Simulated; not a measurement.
**RbAu: all-electron results**

```xyz
2
Lattice="4.0980 0.0000 0.0000 0.0000 4.0980 0.0000 0.0000 0.0000 4.0980" Properties=species:S:1:pos:R:3 pbc="T T T"
Rb    2.0490    2.0490    2.0490
Au    0.0000    0.0000    0.0000
```

Atom numbers follow the list: Rb1, Au2.

The cell is a measured one (Crystallography Open Database entry 1517938); the temperature and pressure of the measurement aren't taken into account, and nothing was relaxed.

No spin–orbit coupling, which matters for the heavy atoms here.

All numbers are computed: DFT, PBE, all-electron LAPW, scalar-relativistic; DFT, PBE, PAW with the program's default frozen-core files, scalar-relativistic.

For LAPW: a Γ-centred 9×9×9 k mesh, Fermi–Dirac smearing of 0.05 eV, basis error target 1 meV/atom, no spin polarisation. PAW takes a cutoff of 420 eV at this cell. The runs share mesh, smearing and spin set-up. Values come from LAPW unless marked.

| Quantity | Value |
| --- | --- |
| Smallest direct gap on the path | 1.63 eV |
| Bader charges (from the PAW run) | Rb1 +0.76, Au2 -0.76 e |
| Löwdin charges (with 0.07 e of the cell spilling out of the atomic basis, so their sizes and signs hang on that basis) | Rb1 0.64, Au2 -0.57 e |
| Volume per atom | 34.41 Å³ |

(1) Pressure at this cell: what does the calculation give?

(2) Band gap: what does the calculation give?

Answers

(1) 10.0 kbar.

(2) 0.23 eV, indirect from R (0.5, 0.5, 0.5) to X (0, 0.5, 0) (so small a gap may close at points that the mesh and path miss).

Cost: of two timed runs behind this (inputs of 2 atoms), the shorter took 11 s of wall time and the longer 13 s, on one thread of Arm Neoverse V2. Launch command: `dft run input.yaml --threads 1 --pin off --max-ram 2048MiB --backend cpu --events-out ev --progress --plain --runs-dir out`. The hosts were shared with other jobs. The program was a development build.
